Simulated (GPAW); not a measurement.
The system is BaFeO3.

```xyz
5
Lattice="4.0200 0.0000 0.0000 0.0000 4.0200 0.0000 0.0000 0.0000 4.0200" Properties=species:S:1:pos:R:3 pbc="T T T"
Ba    0.0000    0.0000    0.0000
Fe    2.0100    2.0100    2.0100
O     2.0100    0.0000    2.0100
O     0.0000    2.0100    2.0100
O     2.0100    2.0100    0.0000
```

Base run:

* Program: GPAW 26.7.0
* Functional: PBEsol
* Potentials or basis: PAW data sets generated in the run's folder for this functional
* Cutoff: 800 eV
* Basis: pw
* k mesh: 6 × 6 × 6
* Occupations: fermi-dirac, width 0.05 eV
* Spin: collinear spin, ferromagnetic start
* Starting moments: [0.0, 3.0, 0.0, 0.0, 0.0] μB
* Hubbard terms: Fe d U = 8 eV

Its results: pressure -1.2 GPa; net moment 4.16 μB per cell; site moments Ba -0.00; Fe +4.31; O -0.05 μB.

Q: The run is repeated on the same cell with these changes: hubbard terms from Fe d U = 8 eV to Fe d U = 6 eV. What comes out?

A: Pressure -2.9 GPa; net moment 4.30 μB per cell; site moments Ba -0.00; Fe +4.14; O +0.02 μB.

Caveats: a cell with one magnetic atom can't hold antiferromagnetic order, which such compounds often take.

Of two timed runs behind this (PBEsol+U band structure; inputs of 5 atoms), the shorter needed 4.1 min of wall time and the longer 4.2 min, on one thread of Arm Neoverse V2. The hosts were shared with other jobs, which can slow a run.
